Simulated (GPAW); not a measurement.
Runs of GPAW 26.7.0 on NbTe2. Symmetry: P-3m1, No. 164, trigonal system. The conventional cell has a = 3.720 Å, b = 3.720 Å, c = 7.148 Å, α = 90.00°, β = 90.00°, γ = 120.00°. Te (site symmetry 3m) has 3 Nb at 2.81 Å as nearest neighbours. Around Nb (site symmetry -3m) lie 6 Te at 2.81 Å. Measurements of this composition are mostly on another form, of space group No. 12.

```csv
task,level,potentials or basis,k mesh,smearing,band path,band points,gap on the mesh (eV),pressure (GPa),V0 of scaled cells (Å³/atom),B0 (GPa),largest force (eV/Å)
equation of state,PBEsol,"PAW data sets generated in the run's folder for this functional, pw",7 × 7 × 3,fermi-dirac 0.05 eV,-,-,-,-,27.08,(b),-
equation of state,PBEsol,"PAW data sets generated in the run's folder for this functional, pw",8 × 8 × 4,fermi-dirac 0.05 eV,-,-,-,-,27.09,(c),-
single point,LDA,"the program's PAW data sets (release 1.2.1) made for this functional, pw",8 × 8 × 4,gaussian 0.05 eV,-,-,none,(a),-,-,0.39
single point,PBEsol,"PAW data sets generated in the run's folder for this functional, pw",8 × 8 × 4,fermi-dirac 0.05 eV,-,-,none,-4.0,-,-,0.19
band structure,PBEsol,"PAW data sets generated in the run's folder for this functional, pw",7 × 7 × 3,fermi-dirac 0.05 eV,"GMKGALHA,LM,KH",80,-,-4.0,-,-,0.18
```

Alike in all rows: no spin polarisation; cell as given; cutoff (eV) 600.

Problem. Estimate the missing entries.

Solution. (a) -5.8; (b) 85; (c) 84.

Caveats: this functional lacks dispersion, which binds the layers, so the pressure and a relaxed spacing across them are unreliable (some runs); the cell was scaled at fixed shape and fractional positions, which overstates the stiffness of a crystal with free parameters, most of all of layers and chains (some runs).

A k mesh can miss the band edges, and the runs leave out spin-orbit coupling on Nb, Te.

A gap of «none» marks a metal or a gap under the smearing width.

Not every run made on this cell is shown here.

Wall time of the runs with 3 atoms in the input: LDA single point, 48 s; PBEsol single point, 63 s; PBEsol band structure, 2.6 min; PBEsol equation of state (2 runs), 5.5 to 6.8 min each. They ran on one thread of Intel Xeon Platinum 8259CL (Skylake/Cascade Lake) or Intel Xeon at 2.7 GHz. Each time covers all that its run computed. The hosts were shared, so the times are rough.
